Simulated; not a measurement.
**ScAg: what the functional changes**

How much do pressure and electronic structure of ScAg hang on the functional? The cell is held and solved under LDA, PBEsol, r²SCAN. Some runs scale the volume too.

Computed with an electronic-structure code (DFT, scalar-relativistic, functionals as named in each step, unless a step's input says otherwise).

**1. The starting structure**

It takes space group Pm-3m (No. 221, cubic). The conventional cell has a = 3.412 Å, b = 3.412 Å, c = 3.412 Å, α = 90.00°, β = 90.00°, γ = 90.00°. Sc (site symmetry m-3m) is surrounded by 8 Ag at 2.95 Å. Ag (site symmetry m-3m) has 8 Sc at 2.95 Å as nearest neighbours.

Structure file:

```
CELL_PARAMETERS angstrom
3.41200 0.00000 0.00000
0.00000 3.41200 0.00000
0.00000 0.00000 3.41200
ATOMIC_POSITIONS crystal
Sc 0.50000 0.50000 0.50000
Ag 0.00000 0.00000 0.00000
```

Atoms are numbered in the order of the input: Sc1, Ag2.

**2. LDA, LAPW**

Input file input.yaml:

```yaml
crystal:
  lattice:
    - [3.412, 0.0, 0.0]
    - [0.0, 3.412, 0.0]
    - [0.0, 0.0, 3.412]
  atoms:
    - { symbol: Sc, position: [0.5, 0.5, 0.5] }
    - { symbol: Ag, position: [0.0, 0.0, 0.0] }
kpoints:
  mp_grid: { grid: [12, 12, 12] }
  band_path:
    path:
      - [0.0, 0.0, 0.0]
      - [0.0, 0.5, 0.0]
      - [0.5, 0.5, 0.0]
      - [0.0, 0.0, 0.0]
      - [0.5, 0.5, 0.5]
      - [0.0, 0.5, 0.0]
      - [0.5, 0.5, 0.5]
      - [0.5, 0.5, 0.0]
    npoints: 5
scf:
  occupations: { method: fermi_dirac, width: 0.03 }
hamiltonian:
  xc: lda
  pseudopotentials: { kind: all_electron, lapw: { basis_error: 0.001 } }
output:
  forces: true
  stress: true
  eigenvalues: true
```

Output, cut to the lines that bear on the results:

```text
LAPW: plane waves up to 7.501 Å⁻¹, error target 1.0e-3 eV per atom; small_component_spin mean_spin; Sc in spheres of 1.437 Å, 11 of its electrons in bands, Dirac shells []; Ag in spheres of 1.517 Å, 19 of its electrons in bands, Dirac shells []
[...]
Pseudopotentials: kind: all_electron
Pseudopotential: Sc, LAPW, valence charge 11, Koelling and Harmon's equation, gaussian nucleus
Pseudopotential: Ag, LAPW, valence charge 19, Koelling and Harmon's equation, gaussian nucleus
Functional definition: SPW92
[...]
Crystal: 2 atoms, lattice volume = 39.722 Å³
Basis set: ecut = 214.37144745923953 eV, 257 PW (Γ), exchange–correlation at level 2
Bands: 19, of which v1, the nominal top of the filled ones, is band 15 counted from 1 (14 counted from 0)
Symmetry: 48 space group operations
Space group: Pm-3m (ITA 221), of the structure as read, at distance tolerance 3.4e-5 Å
k-points: 84 of 1728
[...]
SCF iter   1: F=—  HF=-165274.419947 eV  |F-HF|=—  |Δ(HF+E_count)|=         —  Δρ=2.47e-2  dr2=2.23e-1  ethr=7.43e-4  ⟨swp⟩=2.2  Hψ=11750  notcnv=0
[...]
the basis was enlarged: its passes take 300.9 KiB over the memory plan, 1 of 1 planned eigensolver slots
[...]
SCF iter   8: F=-165273.509040 eV  HF=-165273.509040 eV  |F-HF|=2.33e-10  |Δ(HF+E_count)|=   1.11e-7  Δρ=1.43e-6  dr2=5.14e-10  ethr=6.56e-10  ⟨swp⟩=2.7  Hψ=4826  notcnv=0
[...]
NSCF: frozen V_eff on 36 k-points
SCF converged after 8 iterations
Free energy (F): -165273.509040 eV
[...]
E sigma→0 (E₀):  -165273.507743 eV
Entropy (-TS):   -0.002594 eV (-1.297 meV/atom)
Fermi energy:    14.163552 eV
[...]
--- Forces (eV/Å), atoms counted from 1 ---
  atom   1  Sc    -0.00000000    -0.00000000    -0.00000000
  atom   2  Ag    -0.00000000    -0.00000000    -0.00000000
[...]
--- Stress (GPa, compression-positive) ---
       -5.755639       0.000000       0.000000
        0.000000      -5.755639       0.000000
        0.000000       0.000000      -5.755639
  P = ⅓ Tr σ = -5.7556 GPa (-57.556 kbar)
--- Band table (eV; the first three rows and the last of 84) ---
  k-point 0: bands = ["-78.2226", "-41.7403", "-41.7403", "-41.7403", "-35.4088", "-14.2261", "-14.2261", "-14.2261", "7.3054", "8.4651", "8.4651", "9.4788", "9.4788", "9.4788", "14.6673", "14.6673", "16.7946", "16.7946", "16.7946"]
[...]
```

Run time: 15 s. Hardware: 1 thread, shared host.

This run gives: pressure -5.76 GPa; no gap.

**3. LDA, PAW**

input.yaml: that of step 2 with these lines changed.

```diff
@@ -25,3 +25,3 @@
   xc: lda
-  pseudopotentials: { kind: all_electron, lapw: { basis_error: 0.001 } }
+  pseudopotentials: { kind: paw }
 output:
@@ -30 +30,2 @@
   eigenvalues: true
+  efg: { contact_densities: true }
```

Output, cut to the lines that bear on the results:

```text
Ag: output.efg is read without spin–orbit coupling, which moves field gradients at and beside such atoms by some per cent and up to a factor of two; PAW files take it under magnetization.noncollinear and magnetization.spin_orbit
[...]
Pseudopotentials: kind: paw
Pseudopotential: Sc, paw, valence charge 11, recommended cutoff 420 eV (normal)
Pseudopotential: Ag, paw, valence charge 19, recommended cutoff 420 eV (normal)
Functional definition: SPW92
[...]
Crystal: 2 atoms, lattice volume = 39.722 Å³
Basis set: ecut = 420 eV, 751 PW (Γ)
Bands: 19, of which v1, the nominal top of the filled ones, is band 15 counted from 1 (14 counted from 0)
Symmetry: 48 space group operations
Space group: Pm-3m (ITA 221), of the structure as read, at distance tolerance 3.4e-5 Å
k-points: 84 of 1728
[...]
  atom   1  Sc     0.00000000     0.00000000     0.00000000
  atom   2  Ag    -0.00000000     0.00000000    -0.00000000
[...]
--- Stress (GPa, compression-positive) ---
       -5.761669      -0.000000       0.000000
        0.000000      -5.761669       0.000000
       -0.000000       0.000000      -5.761669
  P = ⅓ Tr σ = -5.7617 GPa (-57.617 kbar)
--- PAW observables at the nuclei: V_zz in 10²¹ V/m², potentials from the cell's mean, atoms counted from 1 ---
  atom   1  Sc V_zz =    -0.000000   η = 0.0000   by run symmetry: forbidden
            electrostatic potential = -2372.419291 V   contact ρ = 48236.526419 e/Å³
  atom   2  Ag V_zz =    +0.000000   η = 0.0000   by run symmetry: forbidden
            electrostatic potential = -7477.988566 V   contact ρ = 944601.889090 e/Å³
--- Band table (eV; the first three rows and the last of 84) ---
  k-point 0: bands = ["-79.0609", "-42.5725", "-42.5725", "-42.5725", "-36.2266", "-15.0477", "-15.0477", "-15.0477", "6.4942", "7.6565", "7.6565", "8.6686", "8.6686", "8.6686", "13.8555", "13.8555", "15.9835", "15.9835", "15.9835"]
[...]
```

Run time: 4.1 s. Hardware: 1 thread, shared host.

Result: pressure -5.76 GPa; no gap.

**4. PBEsol, LAPW**

input.yaml: that of step 3 with these lines changed.

```diff
@@ -24,4 +24,4 @@
 hamiltonian:
-  xc: lda
-  pseudopotentials: { kind: paw }
+  xc: pbesol
+  pseudopotentials: { kind: all_electron, lapw: { basis_error: 0.001 } }
 output:
@@ -30,2 +30 @@
   eigenvalues: true
-  efg: { contact_densities: true }
```

Output, cut to the lines that bear on the results:

```text
LAPW: plane waves up to 7.504 Å⁻¹, error target 1.0e-3 eV per atom; small_component_spin mean_spin; Sc in spheres of 1.438 Å, 11 of its electrons in bands, Dirac shells []; Ag in spheres of 1.517 Å, 19 of its electrons in bands, Dirac shells []
[...]
Pseudopotentials: kind: all_electron
Pseudopotential: Sc, LAPW, valence charge 11, Koelling and Harmon's equation, gaussian nucleus
Pseudopotential: Ag, LAPW, valence charge 19, Koelling and Harmon's equation, gaussian nucleus
Functional definition: PBEsol
[...]
Crystal: 2 atoms, lattice volume = 39.722 Å³
Basis set: ecut = 214.55441349818065 eV, 257 PW (Γ), exchange–correlation at level 2
Bands: 19, of which v1, the nominal top of the filled ones, is band 15 counted from 1 (14 counted from 0)
Symmetry: 48 space group operations
Space group: Pm-3m (ITA 221), of the structure as read, at distance tolerance 3.4e-5 Å
k-points: 84 of 1728
[...]
NSCF: frozen V_eff on 36 k-points
SCF converged after 8 iterations
Free energy (F): -165359.745173 eV
[...]
E sigma→0 (E₀):  -165359.743721 eV
Entropy (-TS):   -0.002904 eV (-1.452 meV/atom)
Fermi energy:    14.344771 eV
[...]
--- Forces (eV/Å), atoms counted from 1 ---
  atom   1  Sc    -0.00000000     0.00000000     0.00000000
  atom   2  Ag    -0.00000000     0.00000000     0.00000000
[...]
--- Stress (GPa, compression-positive) ---
       -2.314268      -0.000000       0.000000
       -0.000000      -2.314268       0.000000
        0.000000       0.000000      -2.314268
  P = ⅓ Tr σ = -2.3143 GPa (-23.143 kbar)
--- Band table (eV; the first three rows and the last of 84) ---
  k-point 0: bands = ["-78.1552", "-41.6193", "-41.6193", "-41.6193", "-35.5198", "-14.1518", "-14.1518", "-14.1518", "7.4797", "8.6575", "8.6575", "9.6786", "9.6786", "9.6786", "14.8891", "14.8891", "17.0306", "17.0306", "17.0306"]
[...]
```

It took 13 s on 1 thread, shared host.

Read from it: pressure -2.31 GPa; no gap.

**5. PBEsol, PAW**

input.yaml: that of step 4 with these lines changed.

```diff
@@ -25,3 +25,3 @@
   xc: pbesol
-  pseudopotentials: { kind: all_electron, lapw: { basis_error: 0.001 } }
+  pseudopotentials: { kind: paw }
 output:
@@ -30 +30,2 @@
   eigenvalues: true
+  efg: { contact_densities: true }
```

Output, cut to the lines that bear on the results:

```text
Ag: output.efg is read without spin–orbit coupling, which moves field gradients at and beside such atoms by some per cent and up to a factor of two; PAW files take it under magnetization.noncollinear and magnetization.spin_orbit
[...]
Pseudopotentials: kind: paw
Pseudopotential: Sc, paw, valence charge 11, recommended cutoff 420 eV (normal)
Pseudopotential: Ag, paw, valence charge 19, recommended cutoff 420 eV (normal)
Functional definition: PBEsol
[...]
Crystal: 2 atoms, lattice volume = 39.722 Å³
Basis set: ecut = 420 eV, 751 PW (Γ), exchange–correlation on 48×48×48 points (8 copies of the dense FFT grid, shifted against one another)
Bands: 19, of which v1, the nominal top of the filled ones, is band 15 counted from 1 (14 counted from 0)
Symmetry: 48 space group operations
Space group: Pm-3m (ITA 221), of the structure as read, at distance tolerance 3.4e-5 Å
k-points: 84 of 1728
[...]
  atom   1  Sc     0.00000000    -0.00000000    -0.00000000
  atom   2  Ag    -0.00000000    -0.00000000    -0.00000000
[...]
--- Stress (GPa, compression-positive) ---
       -2.309604       0.000000       0.000000
        0.000000      -2.309604       0.000000
        0.000000       0.000000      -2.309604
  P = ⅓ Tr σ = -2.3096 GPa (-23.096 kbar)
--- PAW observables at the nuclei: V_zz in 10²¹ V/m², potentials from the cell's mean, atoms counted from 1 ---
  atom   1  Sc V_zz =    -0.000000   η = 0.0000   by run symmetry: forbidden
            electrostatic potential = -2372.370356 V   contact ρ = 48430.089654 e/Å³
  atom   2  Ag V_zz =    +0.000000   η = 0.0000   by run symmetry: forbidden
            electrostatic potential = -7477.939861 V   contact ρ = 947048.910470 e/Å³
--- Band table (eV; the first three rows and the last of 84) ---
  k-point 0: bands = ["-78.9668", "-42.4329", "-42.4329", "-42.4329", "-36.3252", "-14.9591", "-14.9591", "-14.9591", "6.6713", "7.8504", "7.8504", "8.8711", "8.8711", "8.8711", "14.0814", "14.0814", "16.2237", "16.2237", "16.2237"]
[...]
```

Run time: 5.4 s. Hardware: 1 thread, shared host.

Read from it: pressure -2.31 GPa; no gap.

**6. PBEsol, LAPW, volume × 1.04**

Input file input.yaml:

```yaml
crystal:
  lattice:
    - [3.4568998858, 0.0, 0.0]
    - [0.0, 3.4568998858, 0.0]
    - [0.0, 0.0, 3.4568998858]
  atoms:
    - { symbol: Sc, position: [0.5, 0.5, 0.5] }
    - { symbol: Ag, position: [0.0, 0.0, 0.0] }
kpoints:
  mp_grid: { grid: [12, 12, 12] }
scf:
  occupations: { method: fermi_dirac, width: 0.03 }
hamiltonian:
  xc: pbesol
  pseudopotentials: { kind: all_electron, lapw: { basis_error: 0.001 } }
output:
  forces: true
  stress: true
  eigenvalues: true
```

Output, cut to the lines that bear on the results:

```text
LAPW: plane waves up to 7.395 Å⁻¹, error target 1.0e-3 eV per atom; small_component_spin mean_spin; Sc in spheres of 1.458 Å, 11 of its electrons in bands, Dirac shells []; Ag in spheres of 1.536 Å, 19 of its electrons in bands, Dirac shells []
[...]
Pseudopotentials: kind: all_electron
Pseudopotential: Sc, LAPW, valence charge 11, Koelling and Harmon's equation, gaussian nucleus
Pseudopotential: Ag, LAPW, valence charge 19, Koelling and Harmon's equation, gaussian nucleus
Functional definition: PBEsol
[...]
Crystal: 2 atoms, lattice volume = 41.310 Å³
Basis set: ecut = 208.38015499974165 eV, 257 PW (Γ), exchange–correlation at level 2
Bands: 19, of which v1, the nominal top of the filled ones, is band 15 counted from 1 (14 counted from 0)
Symmetry: 48 space group operations
Space group: Pm-3m (ITA 221), of the structure as read, at distance tolerance 3.5e-5 Å
k-points: 84 of 1728
[...]
SCF iter  10: F=-165359.707132 eV  HF=-165359.707132 eV  |F-HF|=6.17e-9  |Δ(HF+E_count)|=   3.41e-9  Δρ=5.19e-6  dr2=1.52e-8  ethr=5.57e-10  ⟨swp⟩=2.0  Hψ=4744  notcnv=0
[...]
SCF converged after 10 iterations
Free energy (F): -165359.707132 eV
[...]
E sigma→0 (E₀):  -165359.705570 eV
Entropy (-TS):   -0.003124 eV (-1.562 meV/atom)
Fermi energy:    13.664580 eV
[...]
--- Forces (eV/Å), atoms counted from 1 ---
  atom   1  Sc    -0.00000000     0.00000000    -0.00000000
  atom   2  Ag    -0.00000000     0.00000000     0.00000000
[...]
--- Stress (GPa, compression-positive) ---
       -5.242306      -0.000000       0.000000
       -0.000000      -5.242306       0.000000
        0.000000       0.000000      -5.242306
  P = ⅓ Tr σ = -5.2423 GPa (-52.423 kbar)
--- Band table (eV; the first three rows and the last of 84) ---
  k-point 0: bands = ["-78.7280", "-42.1932", "-42.1932", "-42.1932", "-36.3025", "-14.9336", "-14.9336", "-14.9336", "6.9761", "8.1588", "8.1588", "9.1004", "9.1004", "9.1004", "14.1812", "14.1812", "16.2162", "16.2162", "16.2162"]
[...]
```

Wall time 13 s (1 thread, shared host).

In short: pressure -5.24 GPa; no gap.

**7. PBEsol, PAW, volume × 1.04**

input.yaml: that of step 6 with these lines changed.

```diff
@@ -14,3 +14,3 @@
   xc: pbesol
-  pseudopotentials: { kind: all_electron, lapw: { basis_error: 0.001 } }
+  pseudopotentials: { kind: paw }
 output:
@@ -19 +19,2 @@
   eigenvalues: true
+  efg: { contact_densities: true }
```

Output, cut to the lines that bear on the results:

```text
Ag: output.efg is read without spin–orbit coupling, which moves field gradients at and beside such atoms by some per cent and up to a factor of two; PAW files take it under magnetization.noncollinear and magnetization.spin_orbit
[...]
Pseudopotentials: kind: paw
Pseudopotential: Sc, paw, valence charge 11, recommended cutoff 420 eV (normal)
Pseudopotential: Ag, paw, valence charge 19, recommended cutoff 420 eV (normal)
Functional definition: PBEsol
[...]
Crystal: 2 atoms, lattice volume = 41.310 Å³
Basis set: ecut = 420 eV, 799 PW (Γ), exchange–correlation on 48×48×48 points (8 copies of the dense FFT grid, shifted against one another)
Bands: 19, of which v1, the nominal top of the filled ones, is band 15 counted from 1 (14 counted from 0)
Symmetry: 48 space group operations
Space group: Pm-3m (ITA 221), of the structure as read, at distance tolerance 3.5e-5 Å
k-points: 84 of 1728
[...]
  atom   1  Sc     0.00000000    -0.00000000     0.00000000
  atom   2  Ag    -0.00000000     0.00000000    -0.00000000
[...]
--- Stress (GPa, compression-positive) ---
       -5.238559      -0.000000       0.000000
       -0.000000      -5.238559       0.000000
        0.000000      -0.000000      -5.238559
  P = ⅓ Tr σ = -5.2386 GPa (-52.386 kbar)
--- PAW observables at the nuclei: V_zz in 10²¹ V/m², potentials from the cell's mean, atoms counted from 1 ---
  atom   1  Sc V_zz =    -0.000000   η = 0.0000   by run symmetry: forbidden
            electrostatic potential = -2371.540577 V   contact ρ = 48429.808532 e/Å³
  atom   2  Ag V_zz =    +0.000000   η = 0.0000   by run symmetry: forbidden
            electrostatic potential = -7477.345686 V   contact ρ = 947044.683217 e/Å³
--- Band table (eV; the first three rows and the last of 84) ---
  k-point 0: bands = ["-79.5084", "-42.9755", "-42.9755", "-42.9755", "-37.0770", "-15.7099", "-15.7099", "-15.7099", "6.1987", "7.3828", "7.3828", "8.3240", "8.3240", "8.3240", "13.4047", "13.4047", "15.4404", "15.4404", "15.4404"]
[...]
```

Run time: 3.7 s. Hardware: 1 thread, shared host.

Read from it: pressure -5.24 GPa; no gap.

**8. r²SCAN, LAPW**

Input file input.yaml:

```yaml
crystal:
  lattice:
    - [3.412, 0.0, 0.0]
    - [0.0, 3.412, 0.0]
    - [0.0, 0.0, 3.412]
  atoms:
    - { symbol: Sc, position: [0.5, 0.5, 0.5] }
    - { symbol: Ag, position: [0.0, 0.0, 0.0] }
kpoints:
  mp_grid: { grid: [12, 12, 12] }
  band_path:
    path:
      - [0.0, 0.0, 0.0]
      - [0.0, 0.5, 0.0]
      - [0.5, 0.5, 0.0]
      - [0.0, 0.0, 0.0]
      - [0.5, 0.5, 0.5]
      - [0.0, 0.5, 0.0]
      - [0.5, 0.5, 0.5]
      - [0.5, 0.5, 0.0]
    npoints: 5
scf:
  occupations: { method: fermi_dirac, width: 0.03 }
hamiltonian:
  xc: r2scan
  pseudopotentials: { kind: all_electron, lapw: { basis_error: 0.001 } }
output:
  forces: true
  stress: true
  eigenvalues: true
```

Output, cut to the lines that bear on the results:

```text
LAPW: plane waves up to 7.510 Å⁻¹, error target 1.0e-3 eV per atom; small_component_spin mean_spin; Sc in spheres of 1.439 Å, 11 of its electrons in bands, Dirac shells []; Ag in spheres of 1.516 Å, 19 of its electrons in bands, Dirac shells []
[...]
Pseudopotentials: kind: all_electron
Pseudopotential: Sc, LAPW, valence charge 11, Koelling and Harmon's equation, gaussian nucleus
Pseudopotential: Ag, LAPW, valence charge 19, Koelling and Harmon's equation, gaussian nucleus
Functional definition: r2SCAN
[...]
Crystal: 2 atoms, lattice volume = 39.722 Å³
Basis set: ecut = 214.90935015167875 eV, 257 PW (Γ), exchange–correlation at level 3
Bands: 19, of which v1, the nominal top of the filled ones, is band 15 counted from 1 (14 counted from 0)
Symmetry: 48 space group operations
Space group: Pm-3m (ITA 221), of the structure as read, at distance tolerance 3.4e-5 Å
k-points: 84 of 1728
[...]
NSCF: frozen V_eff on 36 k-points
SCF converged after 8 iterations
Free energy (F): -165478.328103 eV
[...]
E sigma→0 (E₀):  -165478.326361 eV
Entropy (-TS):   -0.003483 eV (-1.742 meV/atom)
Fermi energy:    14.469535 eV
[...]
--- Forces (eV/Å), atoms counted from 1 ---
  atom   1  Sc    -0.00000000     0.00000000     0.00000000
  atom   2  Ag    -0.00000000    -0.00000000    -0.00000000
[...]
--- Stress (GPa, compression-positive) ---
        0.229876       0.000000       0.000000
        0.000000       0.229876       0.000000
        0.000000       0.000000       0.229876
  P = ⅓ Tr σ = 0.2299 GPa (2.299 kbar)
--- Band table (eV; the first three rows and the last of 84) ---
  k-point 0: bands = ["-80.8131", "-43.3735", "-43.3735", "-43.3735", "-37.8308", "-15.3818", "-15.3818", "-15.3818", "7.2524", "8.4465", "8.4465", "9.5192", "9.5192", "9.5192", "15.1833", "15.1833", "17.3216", "17.3216", "17.3216"]
[...]
```

Run time: 17 s. Hardware: 1 thread, shared host.

Result: pressure 0.23 GPa; no gap.

**9. r²SCAN, PAW**

input.yaml: that of step 8 with these lines changed.

```diff
@@ -25,3 +25,3 @@
   xc: r2scan
-  pseudopotentials: { kind: all_electron, lapw: { basis_error: 0.001 } }
+  pseudopotentials: { kind: paw }
 output:
@@ -30 +30,2 @@
   eigenvalues: true
+  efg: { contact_densities: true }
```

Output, cut to the lines that bear on the results:

```text
Ag: output.efg is read without spin–orbit coupling, which moves field gradients at and beside such atoms by some per cent and up to a factor of two; PAW files take it under magnetization.noncollinear and magnetization.spin_orbit
[...]
Pseudopotentials: kind: paw
Pseudopotential: Sc, paw, valence charge 11, recommended cutoff 500 eV (meta_gga)
Pseudopotential: Ag, paw, valence charge 19, recommended cutoff 500 eV (meta_gga)
Functional definition: r2SCAN
[...]
Crystal: 2 atoms, lattice volume = 39.722 Å³
Basis set: ecut = 500 eV, 1021 PW (Γ), exchange–correlation on 100×100×100 points (64 copies of the dense FFT grid, shifted against one another)
Bands: 19, of which v1, the nominal top of the filled ones, is band 15 counted from 1 (14 counted from 0)
Symmetry: 48 space group operations
Space group: Pm-3m (ITA 221), of the structure as read, at distance tolerance 3.4e-5 Å
[...]
  atom   1  Sc     0.00000000     0.00000000     0.00000000
  atom   2  Ag    -0.00000000     0.00000000    -0.00000000
[...]
--- Stress (GPa, compression-positive) ---
        0.238658       0.000000       0.000000
        0.000000       0.238658       0.000000
        0.000000       0.000000       0.238658
  P = ⅓ Tr σ = 0.2387 GPa (2.387 kbar)
--- PAW observables at the nuclei: V_zz in 10²¹ V/m², potentials from the cell's mean, atoms counted from 1 ---
  atom   1  Sc V_zz =    +0.000000   η = 0.0000   by run symmetry: forbidden
            electrostatic potential = -2371.690972 V   contact ρ = 48503.761262 e/Å³
  atom   2  Ag V_zz =    -0.000000   η = 0.0000   by run symmetry: forbidden
            electrostatic potential = -7478.083968 V   contact ρ = 947836.038544 e/Å³
--- Band table (eV; the first three rows and the last of 84) ---
  k-point 0: bands = ["-81.6019", "-44.1662", "-44.1662", "-44.1662", "-38.6258", "-16.1778", "-16.1778", "-16.1778", "6.4485", "7.6421", "7.6421", "8.7154", "8.7154", "8.7154", "14.3791", "14.3791", "16.5158", "16.5158", "16.5158"]
[...]
```

Run time: 8.6 s. Hardware: 1 thread, shared host.

Result: pressure 0.24 GPa; no gap.

**10. Functionals side by side**

| run | pressure (GPa) | SCF cycles, all passes |
| --- | --- | --- |
| LDA, LAPW | -5.76 | 8 |
| LDA, PAW | -5.76 | 6 |
| PBEsol, LAPW | -2.31 | 8 |
| PBEsol, PAW | -2.31 | 6 |
| PBEsol, LAPW, volume × 1.04 | -5.24 | 10 |
| PBEsol, PAW, volume × 1.04 | -5.24 | 6 |
| r²SCAN, LAPW | 0.23 | 8 |
| r²SCAN, PAW | 0.24 | 7 |

**11. Results**

| quantity | value |
| --- | --- |
| pressure, LDA (LAPW) | -5.76 GPa |
| pressure, PBEsol (LAPW) | -2.31 GPa |
| pressure, r²SCAN (LAPW) | 0.23 GPa |
| pressure, PBEsol, LAPW, volume × 1.04 | -5.24 GPa |

In words: LAPW pressures run LDA (-5.8 GPa) < PBEsol (-2.3 GPa) < r²SCAN (0.2 GPa); a lower pressure means a smaller equilibrium volume. Over the pairs set side by side here (LDA, PBEsol, PBEsol, r²SCAN), PAW stays within 0.01 GPa of LAPW.
